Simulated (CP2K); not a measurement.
# Mo2C (P-3m1) in CP2K: reference runs, part 2 of 2

CP2K 2026.2. Earlier steps stand in the parts before.

## (3) Single point, PBEsol (atoms moved at random, drawn with an rms of 0.05 Å)

Input file mo2c_scf.inp:

```
&GLOBAL
  PROJECT mo2c_scf
  RUN_TYPE ENERGY_FORCE
  PRINT_LEVEL LOW
&END GLOBAL
&FORCE_EVAL
  METHOD QS
  STRESS_TENSOR ANALYTICAL
  &DFT
    BASIS_SET_FILE_NAME BASIS_MOLOPT_UZH
    POTENTIAL_FILE_NAME POTENTIAL_UZH
    &MGRID
      CUTOFF 450
      REL_CUTOFF 60
      NGRIDS 4
    &END MGRID
    &QS
      METHOD GPW
      EPS_DEFAULT 1.0E-10
    &END QS
    &KPOINTS
      SCHEME MONKHORST-PACK 10 10 6
      GAMMA_CENTERED T
      SYMMETRY T
      SYMMETRY_BACKEND SPGLIB
    &END KPOINTS
    &SCF
      SCF_GUESS ATOMIC
      EPS_SCF 1.0E-6
      MAX_SCF 100
      ADDED_MOS 18
      CHOLESKY OFF
      EPS_EIGVAL 1.0E-7
      &DIAGONALIZATION ON
        ALGORITHM STANDARD
      &END DIAGONALIZATION
      &MIXING ON
        METHOD BROYDEN_MIXING
        ALPHA 0.4
        BETA 1.5
        NBUFFER 8
      &END MIXING
      &SMEAR ON
        METHOD FERMI_DIRAC
        ELECTRONIC_TEMPERATURE [K] 580.226
      &END SMEAR
    &END SCF
    &XC
      &XC_FUNCTIONAL
        &GGA_X_PBE_SOL
        &END GGA_X_PBE_SOL
        &GGA_C_PBE_SOL
        &END GGA_C_PBE_SOL
      &END XC_FUNCTIONAL
    &END XC
    &PRINT
      &KPOINTS ON
      &END KPOINTS
      &MULLIKEN ON
      &END MULLIKEN
      &MO ON
        ENERGIES T
        OCCUPATION_NUMBERS T
        &EACH
          QS_SCF 0
        &END EACH
        ADD_LAST NUMERIC
      &END MO
      &LOWDIN ON
      &END LOWDIN
      &HIRSHFELD ON
        SHAPE_FUNCTION DENSITY
      &END HIRSHFELD
      &E_DENSITY_CUBE ON
        STRIDE 1
      &END E_DENSITY_CUBE
      &V_HARTREE_CUBE ON
        STRIDE 1
      &END V_HARTREE_CUBE
      &ELF_CUBE ON
        STRIDE 1
      &END ELF_CUBE
    &END PRINT
  &END DFT
  &SUBSYS
    &CELL
      A 3.0560497016 0.0000000000 0.0000000000
      B -1.5280248508 2.6466166768 0.0000000000
      C 0.0000000000 0.0000000000 4.6389568500
      PERIODIC XYZ
    &END CELL
    &COORD
      Mo  1.5314965233 0.8620083449 3.5212373086
      Mo  -0.0106701975 1.7846162718 1.1414617225
      C   0.0108673127 0.0349459266 2.3217375970
    &END COORD
    &KIND Mo
      BASIS_SET TZVP-MOLOPT-PBE-GTH-q14
      POTENTIAL GTH-PBE-q14
    &END KIND
    &KIND C
      BASIS_SET TZVP-MOLOPT-PBE-GTH-q4
      POTENTIAL GTH-PBE-q4
    &END KIND
    &PRINT
      &ATOMIC_COORDINATES ON
      &END ATOMIC_COORDINATES
      &CELL ON
      &END CELL
    &END PRINT
  &END SUBSYS
  &PRINT
    &FORCES ON
    &END FORCES
    &STRESS_TENSOR ON
    &END STRESS_TENSOR
  &END PRINT
&END FORCE_EVAL
```

Potentials or basis: POTENTIAL_UZH Mo GTH-PBE-q14, C GTH-PBE-q4; TZVP-MOLOPT-PBE-GTH basis.

Started as:

```
> OMP_NUM_THREADS=1 cp2k.psmp -i mo2c_scf.inp -o mo2c_scf.out
```

mo2c_scf.out:

```text

 CP2K| version string:                                       CP2K version 2026.2
 CP2K| Input file name                                              mo2c_scf.inp

 GLOBAL| Force Environment number                                              1
 GLOBAL| Basis set file name                                    BASIS_MOLOPT_UZH
 GLOBAL| Potential file name                                       POTENTIAL_UZH
 GLOBAL| MM Potential file name                                     MM_POTENTIAL
 GLOBAL| Coordinate file name                                      __STD_INPUT__
 GLOBAL| Method name                                                        CP2K
 GLOBAL| Project name                                                   mo2c_scf
 GLOBAL| Run type                                                   ENERGY_FORCE
 GLOBAL| FFT library                                                       FFTW3
[... 8 lines left out ...]
 GLOBAL| CPU model name                                                  UNKNOWN

 CELL| Volume [angstrom^3]:                                            37.520774
 CELL| Vector a [angstrom]:       3.056     0.000     0.000   |a| =     3.056050
 CELL| Vector b [angstrom]:      -1.528     2.647     0.000   |b| =     3.056050
 CELL| Vector c [angstrom]:       0.000     0.000     4.639   |c| =     4.638957
 CELL| Angle (b,c), alpha [degree]:                                    90.000000
 CELL| Angle (a,c), beta  [degree]:                                    90.000000
 CELL| Angle (a,b), gamma [degree]:                                   120.000000
 CELL| Numerically orthorhombic:                                              NO
 CELL| Periodicity                                                           XYZ

 CELL_REF| Volume [angstrom^3]:                                        37.520774
 CELL_REF| Vector a [angstrom     3.056     0.000     0.000   |a| =     3.056050
 CELL_REF| Vector b [angstrom    -1.528     2.647     0.000   |b| =     3.056050
 CELL_REF| Vector c [angstrom     0.000     0.000     4.639   |c| =     4.638957
 CELL_REF| Angle (b,c), alpha [degree]:                                90.000000
 CELL_REF| Angle (a,c), beta  [degree]:                                90.000000
 CELL_REF| Angle (a,b), gamma [degree]:                               120.000000
 CELL_REF| Numerically orthorhombic:                                          NO
 CELL_REF| Periodicity                                                       XYZ
[... 10 lines left out ...]

  Total number of            - Atomic kinds:                                   2
                             - Atoms:                                          3
                             - Shell sets:                                     3
                             - Shells:                                        29
                             - Primitive Cartesian functions:                 17
                             - Cartesian basis functions:                    100
                             - Spherical basis functions:                     87

  Maximum angular momentum of- Orbital basis functions:                        3
                             - Local part of the GTH pseudopotential:          2
                             - Non-local part of the GTH pseudopotential:      4

 MODULE QUICKSTEP: ATOMIC COORDINATES IN ANGSTROM

   Atom Kind Element         X             Y             Z       Z(eff)     Mass
      1    1 Mo   42      1.531497      0.862008      3.521237  14.0000  95.9600
      2    1 Mo   42     -0.010670      1.784616      1.141462  14.0000  95.9600
      3    2 C     6      0.010867      0.034946      2.321738   4.0000  12.0107

 SCF PARAMETERS         Density guess:                                    ATOMIC
                        --------------------------------------------------------
                        max_scf:                                             100
[... 7 lines left out ...]
                        --------------------------------------------------------
                        level_shift [a.u.]:                             0.000000
                        added MOs                                        18    0
                        --------------------------------------------------------
                        Mixing method:                            BROYDEN_MIXING
                                                charge density mixing in g-space
[... 84 lines left out ...]
     8 Broy./Diag. 0.40E+00     0.00011038      -141.1765569707 -1.25E-03
     9 Broy./Diag. 0.40E+00     0.00003335      -141.1755438754  1.01E-03
    10 Broy./Diag. 0.40E+00     0.00001773      -141.1752782989  2.66E-04
    11 Broy./Diag. 0.40E+00     0.00000178      -141.1753424617 -6.42E-05
    12 Broy./Diag. 0.40E+00     0.00000274      -141.1753563729 -1.39E-05
    13 Broy./Diag. 0.40E+00     0.00000026      -141.1753588987 -2.53E-06

  *** SCF run converged in    13 steps ***

  Electronic density on regular grids:        -31.9999999996        0.0000000004
  Core density on regular grids:               31.9999999983       -0.0000000017
  Total charge density on r-space grids:       -0.0000000012
  Total charge density g-space grids:          -0.0000000012

  Overlap energy of the core charge distribution:               0.00000000002443
  Self energy of the core charge distribution:               -268.89768764589485
  Core Hamiltonian energy:                                     61.78996437001796
  Hartree energy:                                              83.21786399234554
  Exchange-correlation energy:                                -17.28496127312381
  Electronic entropic energy:                                  -0.00053834192032
  Fermi energy:                                                 0.60160016619665

  Total energy:                                              -141.17535889868432
  Total energy (extrapolated to T->0):                       -141.17508972772416

 MO| EIGENVALUES AND OCCUPATION NUMBERS FOR K POINT 1
 MO|
 MO|  Index      Eigenvalue [a.u.]        Eigenvalue [eV]             Occupation
 MO|      1              -1.647548             -44.832054               2.000000
 MO|      2              -1.646695             -44.808846               2.000000
 MO|      3              -0.718073             -19.539765               2.000000
 MO|      4              -0.714625             -19.445939               2.000000
 MO|      5              -0.707674             -19.256795               2.000000
 MO|      6              -0.701360             -19.084964               2.000000
[... 546 lines left out ...]
 MO|     33               1.505106              40.956017               0.000000
 MO|     34               1.561346              42.486388               0.000000
 MO| Sum:                                                              30.000100
 MO| E(Fermi):            0.601600 a.u.         16.370373 eV

 [... the levels of further k-points ...]

 The electron density is written in Cube    file format to the file:

 mo2c_scf-ELECTRON_DENSITY-1_0.cube

 !-----------------------------------------------------------------------------!
                     Mulliken Population Analysis

 #  Atom  Element  Kind  Atomic population                           Net charge
       1     Mo       1         14.086782                             -0.086782
       2     Mo       1         14.098625                             -0.098625
       3     C        2          3.814593                              0.185407
 # Total charge                             32.000000                 -0.000000

 !-----------------------------------------------------------------------------!

 !-----------------------------------------------------------------------------!
                           Hirshfeld Charges

  #Atom  Element  Kind  Ref Charge     Population                    Net charge
      1       Mo     1      14.000         13.831                         0.169
      2       Mo     1      14.000         13.830                         0.170
      3       C      2       4.000          4.339                        -0.339

  Total Charge                                                            0.000
 !-----------------------------------------------------------------------------!

 LOWDIN POPULATION ANALYSIS

 #  Atom  Element  Kind  Atomic population                           Net charge
       1     Mo       1         14.201813                             -0.201813
       2     Mo       1         14.207887                             -0.207887
       3     C        2          3.590300                              0.409700
 # Total charge                             32.000000                 -0.000000

               ----- ELF is computed on the real space grid -----

 ELF is written in Cube    file format to the file:

 mo2c_scf-ELF_S1-1_0.cube

 ENERGY| Total FORCE_EVAL ( QS ) energy [hartree]           -141.175358072079405

 FORCES| Atomic forces [hartree/bohr]
 FORCES|   Atom     x               y               z               |f|
 FORCES|      1  6.16994931E-04  8.62344615E-03 -1.49978119E-02   1.73112353E-02
 FORCES|      2  3.48351727E-03  3.99501942E-04  1.25575741E-02   1.30379125E-02
 FORCES|      3 -4.10059636E-03 -9.02605280E-03  2.43464238E-03   1.02084280E-02
 FORCES| Sum    -8.41555986E-08 -3.10471752E-06 -5.59536485E-06
 FORCES| Total atomic force                                       6.39956724E-06

 STRESS| Analytical stress tensor [bar]
 STRESS|                        x                   y                   z
 STRESS|      x       -4.78209978709E+04  -1.78440707802E+03  -4.32621318181E+03
 STRESS|      y       -1.78440707802E+03  -5.55455986310E+04   1.16402049599E+04
 STRESS|      z       -4.32621318181E+03   1.16402049599E+04  -2.15837875519E+04
 STRESS| 1/3 Trace                                            -4.16501280179E+04
 STRESS| Determinant                                          -4.95643306893E+13

 STRESS| Eigenvectors and eigenvalues of the analytical stress tensor [bar]
 STRESS|                        1                   2                   3
 STRESS| Eigenvalues  -5.91688228589E+04  -4.85153438848E+04  -1.72662173100E+04
 STRESS|      x           0.039161974856      0.987787319960     -0.150806333594
 STRESS|      y           0.955769704271      0.006997643975      0.294032830441
 STRESS|      z          -0.291497190593      0.155651031174      0.943823153123
```

Results:

- Free energy: -3841.5769 eV
- Pressure: -4.2 GPa
- Largest force: 0.890 eV/Å
- Band gap on the k mesh: none (metal or under the smearing width)
- Mulliken charges: Mo -0.09, -0.10; C +0.19 e
- Hirshfeld charges: Mo +0.17; C -0.34 e

Forces on the atoms (eV/Å):
```
Mo   0.032  0.443 -0.771
Mo   0.179  0.021  0.646
C   -0.211 -0.464  0.125
```

Stress tensor (GPa, compression positive):
```
-4.78 -0.18 -0.43
-0.18 -5.55  1.16
-0.43  1.16 -2.16
```

Caveat: Mulliken charges move with the basis; the potentials were made for another functional, which shifts forces and pressure; the basis of atomic orbitals isn't converged, which shifts pressures, moduli and gaps.
